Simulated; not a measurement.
# B2Ru (Pmmn): a series of runs, part 2 of 2

Earlier steps stand in the parts before.

## 4. Band structure, PBEsol, spin-orbit coupling, no magnetisation

File input.yaml:

```yaml
crystal:
  lattice:
    - [2.865, 0.0, 0.0]
    - [0.0, 4.645, 0.0]
    - [0.0, 0.0, 4.045]
  atoms:
    - { symbol: Ru, position: [0.5, 0.5, 0.1508] }
    - { symbol: Ru, position: [0.0, 0.0, 0.8492] }
    - { symbol: B, position: [0.5, 0.691, 0.639] }
    - { symbol: B, position: [0.5, 0.309, 0.639] }
    - { symbol: B, position: [0.0, 0.191, 0.361] }
    - { symbol: B, position: [0.0, 0.809, 0.361] }
hamiltonian:
  xc: pbesol
  pseudopotentials: { kind: paw_fr }
magnetization:
  noncollinear: true
  spin_orbit: true
kpoints:
  mp_grid: { grid: [9, 6, 7] }
  band_path:
    path:
      - [[0.0, 0.0, 0.0], [-0.5, 0.0, 0.0], [-0.5, 0.0, -0.5], [0.0, 0.0, -0.5], [0.0, 0.0, 0.0], [0.0, -0.5, 0.0], [-0.5, -0.5, 0.0], [-0.5, -0.5, -0.5], [0.0, -0.5, -0.5], [0.0, -0.5, 0.0]]
      - [[0.0, 0.0, -0.5], [0.0, -0.5, -0.5]]
      - [[-0.5, -0.5, 0.0], [-0.5, 0.0, 0.0]]
      - [[-0.5, 0.0, -0.5], [-0.5, -0.5, -0.5]]
    npoints: 14
scf:
  occupations: { method: fermi_dirac, width: 0.05 }
  n_extra_bands: 15
output:
  forces: true
  stress: true
  eigenvalues: true
  fatbands: false
```

Potentials or basis: built-in PAW.

Launch:

```console
$ dft run input.yaml --threads 2 --pin off --max-ram 5632MiB --backend cpu --events-out ev --progress --plain --runs-dir out
```

Output:

```text
Warning: RAYON_NUM_THREADS=2 ignored (pool sized by the plan → 2); use --threads N
scf.n_extra_bands = 15 over 44 filled bands (N_el = 44.0): the run solves 59 bands
Engine: dft, aarch64-unknown-linux-gnu
Pseudopotentials: kind: paw_fr
Pseudopotential: Ru, paw_fr, valence charge 16, recommended cutoff 420 eV (normal), Ru.paw#standard-fr
Pseudopotential: B, paw_fr, valence charge 3, recommended cutoff 420 eV (normal), B.paw#standard-fr
Functional definition: PBEsol
  exchange = pbesol_x
  correlation = pbesol_c
non-collinear run that drives no moment, with spin-orbit: no starting moment large enough to seed its density (crystal.atoms[].spin), no starting occupations that ask for one, no magnetisation constraint and no magnetic field, so the semilocal B_xc is pinned to zero
Crystal: 6 atoms, lattice volume = 53.831 Å³
Basis set: ecut = 420 eV, 1051 PW (Γ), exchange–correlation on 40×64×60 points (8 copies of the dense FFT grid, shifted against one another)
Bands: 59, of which v1, the nominal top of the filled ones, is band 44 counted from 1 (43 counted from 0)
Symmetry: 8 space group operations + 8 with time reversal
Magnetic group: BNS 59.406 (UNI 504), of the structure as read, at distance tolerance 3.8e-5 Å
k-points: 80 of 378
Projection manifold: j_resolved (fully-relativistic pseudo-atomic orbitals)
Non-local potential: Ru, projectors of the file, l = 0: 3, l = 1: 4, l = 2: 4, l = 3: 2
Non-local potential: B, projectors of the file, l = 0: 2, l = 1: 4, l = 2: 2
[... 36 lines left out ...]
Fermi energy:    17.576139 eV
--- Per-component energies (eV) ---
  E_band       = -195.121756
  E_kinetic    = 1223.197033
  E_local      = -3404.591894  (includes V_loc(G=0)·N_el)
  E_nonlocal   = 733.483389
  E_hartree    = 1169.928350
  E_xc         = -508.746515
  E_vxc        = -632.311022  (∫ρ·V_xc dr)
  E_paw        = -7102.793935  (= ΣΔE_a)
  E_vpaw       = -454.745072  (= ΣTr[D̂ρ^β])
  E_aug_tail   = -0.000453  (compensation charges beyond the density's cutoff)
  E_ewald      = -4359.682833
  E_core_change = 0.568313  (= ΣΔE_core)
  E_smearing   = -0.012034  (= −TS)
  E_closure    = -0.000000  (closes the sum)
  Σ components = -12248.650580   (vs F -12248.650580, Δ=0.00e0)
--- Forces (eV/Å), atoms counted from 1 ---
  atom   1  Ru     0.00000000     0.00000000     0.31785429
  atom   2  Ru     0.00000000     0.00000000    -0.31785429
  atom   3  B      0.00000000     0.47065117    -0.11797011
  atom   4  B      0.00000000    -0.47065117    -0.11797011
  atom   5  B      0.00000000     0.47065117     0.11797011
  atom   6  B      0.00000000    -0.47065117     0.11797011
  max |Σ_I F_I| component: 1.39e-17 eV/Å
--- Stress (GPa, compression-positive) ---
       -6.447033       0.000000       0.000000
        0.000000      -2.887813       0.000000
        0.000000       0.000000      -4.758208
  P = ⅓ Tr σ = -4.6977 GPa (-46.977 kbar)
--- Band table (eV; the first three rows and the last of 80) ---
  k-point 0: bands = ["-55.8945", "-55.8945", "-55.8631", "-55.8631", "-28.3126", "-28.3126", "-28.2216", "-28.2216", "-25.0612", "-25.0612", "-24.9429", "-24.9429", "-24.7535", "-24.7535", "-24.6200", "-24.6200", "3.6021", "3.6021", "7.5984", "7.5984", "8.7257", "8.7257", "10.8739", "10.8739", "11.2271", "11.2271", "12.3740", "12.3740", "13.0980", "13.0980", "13.5410", "13.5410", "13.7218", "13.7218", "14.4534", "14.4534", "14.5193", "14.5193", "15.3596", "15.3596", "15.8085", "15.8085", "16.4729", "16.4729", "17.5655", "17.5655", "19.3322", "19.3322", "21.4136", "21.4136", "21.9058", "21.9058", "21.9561", "21.9561", "22.6004", "22.6004", "23.5914", "23.5914", "25.0916"]
  k-point 1: bands = ["-55.8944", "-55.8944", "-55.8632", "-55.8632", "-28.3120", "-28.3120", "-28.2231", "-28.2231", "-25.0602", "-25.0602", "-24.9458", "-24.9458", "-24.7526", "-24.7526", "-24.6210", "-24.6210", "3.7717", "3.7717", "7.7694", "7.7694", "8.5709", "8.5709", "10.5450", "10.5450", "11.3077", "11.3077", "12.7789", "12.7789", "13.0928", "13.0928", "13.2254", "13.2254", "13.8021", "13.8021", "14.1429", "14.1429", "14.3524", "14.3524", "15.4705", "15.4705", "15.8525", "15.8525", "16.3116", "16.3116", "18.0173", "18.0173", "18.9875", "18.9875", "21.4574", "21.4574", "21.6140", "21.6140", "21.9228", "21.9228", "22.2635", "22.2635", "23.6216", "23.6216", "24.8577"]
  k-point 2: bands = ["-55.8941", "-55.8941", "-55.8633", "-55.8633", "-28.3105", "-28.3105", "-28.2265", "-28.2265", "-25.0579", "-25.0579", "-24.9527", "-24.9527", "-24.7506", "-24.7506", "-24.6232", "-24.6232", "4.2248", "4.2248", "8.0753", "8.0753", "8.2878", "8.2878", "9.9482", "9.9482", "11.3913", "11.3913", "12.8085", "12.8085", "13.1281", "13.1281", "13.6581", "13.6581", "13.7566", "13.7566", "13.8100", "13.8100", "14.0997", "14.0997", "15.4965", "15.4965", "15.7869", "15.7869", "15.8997", "15.8997", "17.9415", "17.9415", "19.1103", "19.1103", "20.0365", "20.0365", "21.8444", "21.8444", "22.1671", "22.1671", "22.9387", "22.9387", "23.4643", "23.4643", "24.4240"]
  k-point 79: bands = ["-55.8526", "-55.8526", "-55.8526", "-55.8526", "-28.3284", "-28.3284", "-28.3272", "-28.3272", "-25.0461", "-25.0461", "-25.0412", "-25.0412", "-24.8315", "-24.8315", "-24.8245", "-24.8245", "7.9014", "7.9014", "7.9427", "7.9427", "8.9699", "8.9699", "9.0051", "9.0051", "11.0288", "11.0288", "11.0442", "11.0442", "13.2260", "13.2260", "13.2418", "13.2418", "13.8027", "13.8027", "13.8193", "13.8193", "14.8546", "14.8546", "14.8689", "14.8689", "15.0292", "15.0292", "15.0480", "15.0480", "18.2294", "18.2294", "18.3339", "18.3339", "19.0223", "19.0223", "19.1074", "19.1074", "23.3197", "23.3197", "23.3358", "23.3358", "24.3641", "24.3641", "24.3770"]
```

bands.tsv:

```text
[... 110 lines left out ...]
```

Wall time 1.9 min (2 threads of Arm Neoverse V1, shared host); peak memory 0.75 GiB.

Results:

- Free energy: -12248.6506 eV
- Pressure: -4.7 GPa
- Largest force: 0.485 eV/Å
- Band gap on the k mesh: none (metal or under the smearing width)

Forces on the atoms (eV/Å):
```
Ru   0.000  0.000  0.318
Ru   0.000  0.000 -0.318
B    0.000  0.471 -0.118
B    0.000 -0.471 -0.118
B    0.000  0.471  0.118
B    0.000 -0.471  0.118
```

Levels at the corners of the path, in eV from the Fermi level:
```tsv
point	band 41	band 42	band 43	band 44	band 45	band 46	band 47	band 48
Γ	-1.77	-1.77	-1.10	-1.10	-0.01	-0.01	1.76	1.76
X	0.56	0.56	0.56	0.56	1.63	1.63	1.63	1.63
S	-0.26	-0.26	-0.26	-0.26	-0.12	-0.12	-0.12	-0.12
Y	-1.90	-1.90	-1.85	-1.85	-0.73	-0.73	0.81	0.81
Γ	-1.77	-1.77	-1.10	-1.10	-0.01	-0.01	1.76	1.76
Z	-2.18	-2.18	-2.18	-2.18	2.19	2.19	2.19	2.19
U	-0.32	-0.32	-0.32	-0.32	1.41	1.41	1.41	1.41
R	-2.39	-2.39	-2.39	-2.39	0.92	0.92	0.92	0.92
T	-1.34	-1.34	-1.34	-1.34	0.29	0.29	0.29	0.29
Z	-2.18	-2.18	-2.18	-2.18	2.19	2.19	2.19	2.19
Y	-1.90	-1.90	-1.85	-1.85	-0.73	-0.73	0.81	0.81
T	-1.34	-1.34	-1.34	-1.34	0.29	0.29	0.29	0.29
U	-0.32	-0.32	-0.32	-0.32	1.41	1.41	1.41	1.41
X	0.56	0.56	0.56	0.56	1.63	1.63	1.63	1.63
S	-0.26	-0.26	-0.26	-0.26	-0.12	-0.12	-0.12	-0.12
R	-2.39	-2.39	-2.39	-2.39	0.92	0.92	0.92	0.92
```

Caveat: the PAW data sets come from PBE, with cores solved anew for the run's functional, which leaves a small shift of forces and pressure.

## 5. Density of states, PBEsol

File input.yaml:

```yaml
crystal:
  lattice:
    - [2.865, 0.0, 0.0]
    - [0.0, 4.645, 0.0]
    - [0.0, 0.0, 4.045]
  atoms:
    - { symbol: Ru, position: [0.5, 0.5, 0.1508] }
    - { symbol: Ru, position: [0.0, 0.0, 0.8492] }
    - { symbol: B, position: [0.5, 0.691, 0.639] }
    - { symbol: B, position: [0.5, 0.309, 0.639] }
    - { symbol: B, position: [0.0, 0.191, 0.361] }
    - { symbol: B, position: [0.0, 0.809, 0.361] }
hamiltonian:
  xc: pbesol
  pseudopotentials: { kind: paw }
kpoints:
  mp_grid: { grid: [8, 6, 6] }
scf:
  occupations: { method: fermi_dirac, width: 0.05 }
  n_extra_bands: 15
output:
  forces: true
  stress: true
  eigenvalues: true
  dos: { projected: false, de: 0.05, nscf_kmesh: { grid: [12, 9, 9] } }
```

Launch:

```console
$ dft run input.yaml --threads 2 --pin off --max-ram 5632MiB --backend cpu --events-out ev --progress --plain --runs-dir out
```

Wall time 8.9 s (2 threads of Arm Neoverse V1, shared host); peak memory 0.4 GiB.

Results (log left out):

```yaml
Free_energy: -12245.5704 eV
Pressure: -4.7 GPa
Largest_force: 0.522 eV/Å
Band_gap_on_the_k_mesh: none (metal or under the smearing width)
Density_of_states_at_the_Fermi_level: 1.18 states/eV per cell
```

Forces in eV/Å, atoms in the order of the input:
```
Ru   0.000  0.000  0.315
Ru   0.000  0.000 -0.315
B    0.000  0.510 -0.109
B    0.000 -0.510 -0.109
B    0.000  0.510  0.109
B    0.000 -0.510  0.109
```

Stress tensor (GPa, compression positive):
```
-6.17  0.00  0.00
 0.00 -2.97  0.00
 0.00  0.00 -4.93
```

Levels at points of the mesh, in eV from the Fermi level:
```
              k point  band 19  band 20  band 21  band 22  band 23  band 24  band 25  band 26
   (0.00, 0.00, 0.00)    -3.05    -2.22    -1.76    -1.11    -0.01     1.75     3.83     4.32
  (0.00, 0.00, -0.50)    -2.53    -2.32    -1.91    -1.87    -0.74     0.81     2.89     4.21
  (0.00, -0.50, 0.00)    -2.96    -2.96    -2.19    -2.19     2.20     2.20     2.56     2.56
 (0.00, -0.50, -0.50)    -2.71    -2.71    -1.34    -1.34     0.28     0.28     2.80     2.80
  (-0.50, 0.00, 0.00)    -2.26    -2.26     0.57     0.57     1.68     1.68     1.72     1.72
 (-0.50, 0.00, -0.50)    -3.03    -3.03    -0.22    -0.22    -0.16    -0.16     1.12     1.12
 (-0.50, -0.50, 0.00)    -3.70    -3.70    -0.32    -0.32     1.41     1.41     3.41     3.41
(-0.50, -0.50, -0.50)    -3.16    -3.16    -2.39    -2.39     0.95     0.95     1.07     1.07
```

States per cell in windows of 0.5 eV (zero at the Fermi level; states under -8 eV left out):
```
from (eV)  total
     -8.0   0.88
     -7.5   0.87
     -7.0   1.17
     -6.5   1.30
     -6.0   1.63
     -5.5   2.05
     -5.0   1.92
     -4.5   2.31
     -4.0   2.20
     -3.5   2.67
     -3.0   1.18
     -2.5   0.86
     -2.0   1.30
     -1.5   0.99
     -1.0   0.57
     -0.5   0.57
      0.0   1.16
      0.5   1.43
      1.0   1.34
      1.5   0.87
      2.0   0.94
      2.5   0.79
      3.0   0.73
      3.5   0.63
      4.0   0.37
      4.5   1.25
      5.0   1.23
      5.5   1.02
      6.0   0.68
      6.5   1.39
      7.0   1.19
      7.5   1.11
```

Caveat: the PAW data sets come from PBE, with cores solved anew for the run's functional, which leaves a small shift of forces and pressure; the density of states is complete only up to the lowest level of the last band computed.

## 6. The runs side by side

```tsv
task	level	spin	k mesh	cutoff (eV)	points for each segment of the path	gap on the mesh (eV)	pressure (GPa)	largest force (eV/Å)
band structure	LDA	off	9 × 6 × 7	420	14	none	-10.5	0.46
band structure	r2SCAN	off	9 × 6 × 7	500	14	none	-1.0	0.48
band structure	PBEsol	SOC, no magnetisation	9 × 6 × 7	420	14	none	-4.7	0.49
density of states	PBEsol	off	8 × 6 × 6	420	-	none	-4.7	0.52
```

Alike in all rows: potentials or basis built-in PAW; cell as given; smearing fermi-dirac 0.05 eV.

Every run on the cell as given and a fine mesh finds a metal. The pressure there spans -10.5 GPa (LDA) to -1.0 GPa (r2SCAN); a positive pressure means that this level wants a larger cell, a negative one a smaller.

Caveats: the PAW data sets come from PBE, with cores solved anew for the run's functional, which leaves a small shift of forces and pressure; the density of states is complete only up to the lowest level of the last band computed (some runs).

Total energies depend on the potentials used, so only differences within one code and one set of settings carry meaning.
